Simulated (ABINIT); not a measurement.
Crystal: BaF2 (Frankdicksonite).

```
CELL_PARAMETERS angstrom
0.00000 3.10005 3.10005
3.10005 0.00000 3.10005
3.10005 3.10005 0.00000
ATOMIC_POSITIONS crystal
Ba 0.00000 0.00000 0.00000
F 0.75000 0.75000 0.75000
F 0.25000 0.25000 0.25000
```

Base run:

| Quantity | Value |
| --- | --- |
| Program | ABINIT 10.8.3 (patched build) |
| Functional | PBE |
| Potentials or basis | PseudoDojo NC SR PBE v0.4.1 standard |
| Cutoff | 1143 eV |
| k mesh | 8 × 8 × 8 |
| Occupations | fermi-dirac, width 0.05 eV |
| Spin | no spin polarisation |

Its results: band gap on the k mesh 6.81 eV, indirect (least direct gap 6.90 eV); pressure 1.7 GPa.

Problem. After a change of settings the same cell gave: band gap on the k mesh 6.85 eV, indirect (least direct gap 6.94 eV); pressure 1.1 GPa. Which change was it?
A. potentials or basis from PseudoDojo NC SR PBE v0.4.1 standard to PseudoDojo NC SR PBE v0.5 standard
B. functional from PBE to HCTH407; potentials or basis from PseudoDojo NC SR PBE v0.4.1 standard to JTH PAW PBE v2.0; cutoff from 1143 eV to 626 eV
C. potentials or basis from PseudoDojo NC SR PBE v0.4.1 standard to JTH PAW PBE v2.0; cutoff from 1143 eV to 626 eV; k mesh from 8 × 8 × 8 to 6 × 6 × 6
D. functional from PBE to LDA-PZ; potentials or basis from PseudoDojo NC SR PBE v0.4.1 standard to JTH PAW LDA v2.0; cutoff from 1143 eV to 626 eV

Solution. A.

Caveats: spin-orbit coupling is left out, which moves the levels of the heavy elements; this release of the barium file is off (some runs).

Cost: 9 timed runs behind this (inputs of 3 atoms) took 7.4 s to 13 min of wall time each (median 74 s), on one thread of Arm Neoverse V2. Among them: PBE single point (3 runs), 7.4 to 50 s each; LDA-PZ band structure, 71 s; HCTH407 band structure, 87 s; PBE band structure (3 runs), 5.1 to 13 min each. Launch command: `abinit run.abi > log 2>&1`. This isn't a like-for-like benchmark. The hosts were shared, so the times are rough.
